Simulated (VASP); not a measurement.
# BaBiO3 (Pm-3m) in VASP: further runs, part 2 of 2

VASP 6.6.1.

### Step 3. Relaxation of cell and atoms, PBEsol

This run uses another cell than the first one, of 16.61 Å³/atom, 0.956 times its volume.

File INCAR:

```
PREC = Accurate
ENCUT = 600
EDIFF = 1E-7
ISMEAR = 0
SIGMA = 0.03
LREAL = False
LASPH = True
NELM = 80
ALGO = Normal
ISIF = 3
LWAVE = False
LCHARG = False
GGA = PS
IBRION = 2
NSW = 90
EDIFFG = -0.005
```

File KPOINTS:

```
regular mesh
0
Gamma
  8 8 8
```

File POSCAR:

```
BaBiO3                                  
1.0
    4.3626376799     -0.0000000000     -0.0000000000
   -0.0000000000      4.3626376799     -0.0000000000
    0.0000000000     -0.0000000000      4.3626376799
  Ba              Bi              O             
     1     1     3
Direct
     0.5000000000000000    0.5000000000000000    0.5000000000000000
     0.0000000000000000    0.0000000000000000    0.0000000000000000
     0.0000000000000000    0.5000000000000000    0.0000000000000000
     0.5000000000000000    0.0000000000000000    0.0000000000000000
     0.0000000000000000    0.0000000000000000    0.5000000000000000
```

Potentials or basis: VASP PAW PBE potentials, release 64 (Ba_sv, Bi_d, O).

On the command line:

```
$ cat potpaw_PBE.64/Ba_sv/POTCAR potpaw_PBE.64/Bi_d/POTCAR potpaw_PBE.64/O/POTCAR > POTCAR
$ mpirun -np 1 vasp_std > vasp.out
```

OUTCAR:

```text
PREC = Accurate
   ENCUT = 600
   EDIFF = 1E-7
   ISMEAR = 0
   LREAL = False
   LASPH = True
   NELM = 80
   ISIF = 3
   GGA = PS
   IBRION = 2
   NSW = 90
   EDIFFG = -0.005

 ion  position               nearest neighbor table
   1  0.500  0.500  0.500-   3 3.08   4 3.08   5 3.08   3 3.08   4 3.08   4 3.08   5 3.08   4 3.08
                             3 3.08   5 3.08   3 3.08   5 3.08   2 3.78   2 3.78   2 3.78   2 3.78
   2  0.000  0.000  0.000-   3 2.18   4 2.18   5 2.18   5 2.18   3 2.18   4 2.18   1 3.78   1 3.78
                             1 3.78   1 3.78   1 3.78   1 3.78   1 3.78   1 3.78
   3  0.000  0.500  0.000-   2 2.18   2 2.18   1 3.08   1 3.08   1 3.08   1 3.08
   4  0.500  0.000  0.000-   2 2.18   2 2.18   1 3.08   1 3.08   1 3.08   1 3.08
   5  0.000  0.000  0.500-   2 2.18   2 2.18   1 3.08   1 3.08   1 3.08   1 3.08
[... 880 lines left out ...]
  Total        0.0070029      0.0070029      0.0070029      0.0000000     -0.0000000      0.0000000
  in kB        0.1351271      0.1351271      0.1351271      0.0000000     -0.0000000      0.0000000
  external PRESSURE =       0.1351271 kB  Pullay stress =       0.0000000 kB

 VOLUME and BASIS-vectors are now :
 -----------------------------------------------------------------------------
  energy-cutoff  :      600.00
  volume of cell :       83.03
      direct lattice vectors                 reciprocal lattice vectors
     4.362637680  0.000000000  0.000000000     0.229219127  0.000000000  0.000000000
     0.000000000  4.362637680  0.000000000     0.000000000  0.229219127  0.000000000
     0.000000000  0.000000000  4.362637680     0.000000000  0.000000000  0.229219127

 POSITION                                       TOTAL-FORCE (eV/Angst)
 -----------------------------------------------------------------------------------
      2.18132      2.18132      2.18132         0.000000      0.000000      0.000000
      0.00000      0.00000      0.00000         0.000000      0.000000      0.000000
      0.00000      2.18132      0.00000         0.000000      0.000000      0.000000
      2.18132      0.00000      0.00000         0.000000      0.000000      0.000000
      0.00000      0.00000      2.18132         0.000000      0.000000      0.000000
 -----------------------------------------------------------------------------------
    total drift:                                0.000000      0.000000     -0.000000

  FREE ENERGIE OF THE ION-ELECTRON SYSTEM (eV)
  ---------------------------------------------------
  free  energy   TOTEN  =       -31.3222844066 eV

  energy  without entropy=      -31.3219499017  energy(sigma->0) =      -31.32211715

 reached required accuracy - stopping structural energy minimisation
```

Wall time 41 s (1 thread of Intel Xeon Platinum 8488C (Sapphire Rapids), shared host); peak memory 0.26 GiB.

Results:

```
Free energy             : -31.3223 eV
Pressure after relaxing : 0.0 GPa
Band gap on the k mesh  : none (metal or under the smearing width)
```

Final structure:
```cif
data_structure
_symmetry_space_group_name_H-M 'P 1'
_symmetry_Int_Tables_number 1
_cell_length_a 4.3626
_cell_length_b 4.3626
_cell_length_c 4.3626
_cell_angle_alpha 90.000
_cell_angle_beta 90.000
_cell_angle_gamma 90.000
_cell_volume 83.03
loop_
_atom_site_label
_atom_site_type_symbol
_atom_site_fract_x
_atom_site_fract_y
_atom_site_fract_z
_atom_site_occupancy
Ba1 Ba 0.50000 0.50000 0.50000 1
Bi1 Bi 0.00000 0.00000 0.00000 1
O1 O 0.00000 0.50000 0.00000 1
O2 O 0.50000 0.00000 0.00000 1
O3 O 0.00000 0.00000 0.50000 1
```

Caveat: the relaxation stopped at its first step, so nothing moved; the PAW data sets were made with another functional, which shifts forces and pressure a little; spin-orbit coupling is left out, which moves the levels of the heavy elements; an odd number of electrons without spin polarisation forces a metal; a magnetic or distorted state may lie lower.
